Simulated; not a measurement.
## Band structure of Na

```xyz
1
Lattice="-2.1175 2.1175 2.1175 2.1175 -2.1175 2.1175 2.1175 2.1175 -2.1175" Properties=species:S:1:pos:R:3 pbc="T T T"
Na    0.0000    0.0000    0.0000
```

The cell is a measured one (Crystallography Open Database entry 9011002); the temperature and pressure of the measurement aren't taken into account, and nothing was relaxed.

Method: DFT, r2SCAN, all-electron LAPW, scalar-relativistic.

Settings: a Γ-centred 11×11×11 k mesh, Fermi–Dirac smearing of 0.03 eV, basis error target 0.5 meV/atom, no spin polarisation.

Points in fractions of the reciprocal vectors of this cell: Γ (0, 0, 0), H (0.5, -0.5, 0.5), N (0, 0, 0.5), P (0.25, 0.25, 0.25). The path runs Γ–H–N–Γ–P–H–P–N. Energies are in eV from the Fermi level; (×n) counts levels within 4 meV of each other, which need not be degenerate by symmetry.

Metal or insulator at this level of theory?

No gap opens: metallic or semimetallic.

Tabulate bands 1 to 7, counted from the lowest band of the run, along the path.


```json
{"k (1/Å)": "0.00", "point": "Γ", "band 1": "-55.62", "band 2": "-26.02", "band 3": "-26.02", "band 4": "-26.02", "band 5": "-3.45", "band 6": "12.46", "band 7": "12.46"}
{"k (1/Å)": "0.30", "point": "", "band 1": "-55.62", "band 2": "-26.02", "band 3": "-26.02", "band 4": "-26.02", "band 5": "-3.08", "band 6": "10.29", "band 7": "10.29"}
{"k (1/Å)": "0.59", "point": "", "band 1": "-55.62", "band 2": "-26.03", "band 3": "-26.02", "band 4": "-26.02", "band 5": "-1.99", "band 6": "8.01", "band 7": "8.07"}
{"k (1/Å)": "0.89", "point": "", "band 1": "-55.62", "band 2": "-26.04", "band 3": "-26.03", "band 4": "-26.03", "band 5": "-0.21", "band 6": "6.18", "band 7": "6.47"}
{"k (1/Å)": "1.19", "point": "", "band 1": "-55.62", "band 2": "-26.04", "band 3": "-26.04", "band 4": "-26.04", "band 5": "2.18", "band 6": "5.09", "band 7": "5.52"}
{"k (1/Å)": "1.48", "point": "H", "band 1": "-55.62", "band 2": "-26.04", "band 3": "-26.04", "band 4": "-26.04", "band 5": "4.72", "band 6": "4.72", "band 7": "5.21"}
{"k (1/Å)": "1.69", "point": "", "band 1": "-55.62", "band 2": "-26.04", "band 3": "-26.04", "band 4": "-26.04", "band 5": "3.41", "band 6": "3.92", "band 7": "5.37"}
{"k (1/Å)": "1.90", "point": "", "band 1": "-55.62", "band 2": "-26.04", "band 3": "-26.04", "band 4": "-26.03", "band 5": "2.23", "band 6": "2.91", "band 7": "5.84"}
{"k (1/Å)": "2.11", "point": "", "band 1": "-55.62", "band 2": "-26.05", "band 3": "-26.03", "band 4": "-26.03", "band 5": "1.38", "band 6": "2.10", "band 7": "6.62"}
{"k (1/Å)": "2.32", "point": "", "band 1": "-55.62", "band 2": "-26.05", "band 3": "-26.03", "band 4": "-26.02", "band 5": "0.88", "band 6": "1.58", "band 7": "7.70"}
{"k (1/Å)": "2.53", "point": "N", "band 1": "-55.62", "band 2": "-26.05", "band 3": "-26.03", "band 4": "-26.02", "band 5": "0.71", "band 6": "1.41", "band 7": "8.68"}
{"k (1/Å)": "2.74", "point": "", "band 1": "-55.62", "band 2": "-26.05", "band 3": "-26.03", "band 4": "-26.02", "band 5": "-0.57", "band 6": "3.00", "band 7": "8.86"}
{"k (1/Å)": "2.95", "point": "", "band 1": "-55.62", "band 2": "-26.04", "band 3": "-26.02", "band 4": "-26.02", "band 5": "-1.81", "band 6": "5.20", "band 7": "9.39"}
{"k (1/Å)": "3.16", "point": "", "band 1": "-55.62", "band 2": "-26.03", "band 3": "-26.02", "band 4": "-26.02", "band 5": "-2.72", "band 6": "7.69", "band 7": "10.27"}
{"k (1/Å)": "3.37", "point": "", "band 1": "-55.62", "band 2": "-26.02", "band 3": "-26.02", "band 4": "-26.02", "band 5": "-3.27", "band 6": "10.42", "band 7": "11.46"}
{"k (1/Å)": "3.58", "point": "Γ", "band 1": "-55.62", "band 2": "-26.02", "band 3": "-26.02", "band 4": "-26.02", "band 5": "-3.45", "band 6": "12.46", "band 7": "12.46"}
{"k (1/Å)": "3.84", "point": "", "band 1": "-55.62", "band 2": "-26.02", "band 3": "-26.02", "band 4": "-26.02", "band 5": "-3.18", "band 6": "10.29", "band 7": "10.29"}
{"k (1/Å)": "4.10", "point": "", "band 1": "-55.62", "band 2": "-26.03", "band 3": "-26.02", "band 4": "-26.02", "band 5": "-2.35", "band 6": "7.67", "band 7": "7.67"}
{"k (1/Å)": "4.35", "point": "", "band 1": "-55.62", "band 2": "-26.04", "band 3": "-26.02", "band 4": "-26.02", "band 5": "-1.01", "band 6": "5.54", "band 7": "5.54"}
{"k (1/Å)": "4.61", "point": "", "band 1": "-55.62", "band 2": "-26.04", "band 3": "-26.03", "band 4": "-26.03", "band 5": "0.81", "band 6": "3.92", "band 7": "3.92"}
{"k (1/Å)": "4.87", "point": "P", "band 1": "-55.62", "band 2": "-26.03", "band 3": "-26.03", "band 4": "-26.03", "band 5": "2.82", "band 6": "2.82", "band 7": "2.82"}
{"k (1/Å)": "5.12", "point": "", "band 1": "-55.62", "band 2": "-26.04", "band 3": "-26.04", "band 4": "-26.02", "band 5": "2.23", "band 6": "2.23", "band 7": "3.43"}
{"k (1/Å)": "5.38", "point": "", "band 1": "-55.62", "band 2": "-26.04", "band 3": "-26.04", "band 4": "-26.02", "band 5": "2.14", "band 6": "2.14", "band 7": "3.48"}
{"k (1/Å)": "5.64", "point": "", "band 1": "-55.62", "band 2": "-26.04", "band 3": "-26.04", "band 4": "-26.03", "band 5": "2.57", "band 6": "2.57", "band 7": "3.91"}
{"k (1/Å)": "5.89", "point": "", "band 1": "-55.62", "band 2": "-26.04", "band 3": "-26.04", "band 4": "-26.04", "band 5": "3.50", "band 6": "3.50", "band 7": "4.68"}
{"k (1/Å)": "6.15", "point": "H", "band 1": "-55.62", "band 2": "-26.04", "band 3": "-26.04", "band 4": "-26.04", "band 5": "4.72", "band 6": "4.72", "band 7": "5.21"}
{"k (1/Å)": "7.44", "point": "P", "band 1": "-55.62", "band 2": "-26.03", "band 3": "-26.03", "band 4": "-26.03", "band 5": "2.82", "band 6": "2.82", "band 7": "2.82"}
{"k (1/Å)": "7.58", "point": "", "band 1": "-55.62", "band 2": "-26.04", "band 3": "-26.03", "band 4": "-26.03", "band 5": "2.06", "band 6": "2.57", "band 7": "3.75"}
{"k (1/Å)": "7.73", "point": "", "band 1": "-55.62", "band 2": "-26.04", "band 3": "-26.03", "band 4": "-26.02", "band 5": "1.47", "band 6": "2.13", "band 7": "4.85"}
{"k (1/Å)": "7.88", "point": "", "band 1": "-55.62", "band 2": "-26.05", "band 3": "-26.03", "band 4": "-26.02", "band 5": "1.05", "band 6": "1.74", "band 7": "6.12"}
{"k (1/Å)": "8.03", "point": "", "band 1": "-55.62", "band 2": "-26.05", "band 3": "-26.03", "band 4": "-26.02", "band 5": "0.79", "band 6": "1.49", "band 7": "7.54"}
{"k (1/Å)": "8.18", "point": "N", "band 1": "-55.62", "band 2": "-26.05", "band 3": "-26.03", "band 4": "-26.02", "band 5": "0.71", "band 6": "1.41", "band 7": "8.68"}
```

Timing: the run behind this needed 3 s (wall time) on one thread of Arm Neoverse V1, with a peak memory of 0.21 GiB. Launch command: `dft run input.yaml --threads 1 --pin off --max-ram 2048MiB --backend cpu --events-out ev --progress --plain --runs-dir out`. The host was shared with other jobs. The program was a development build.
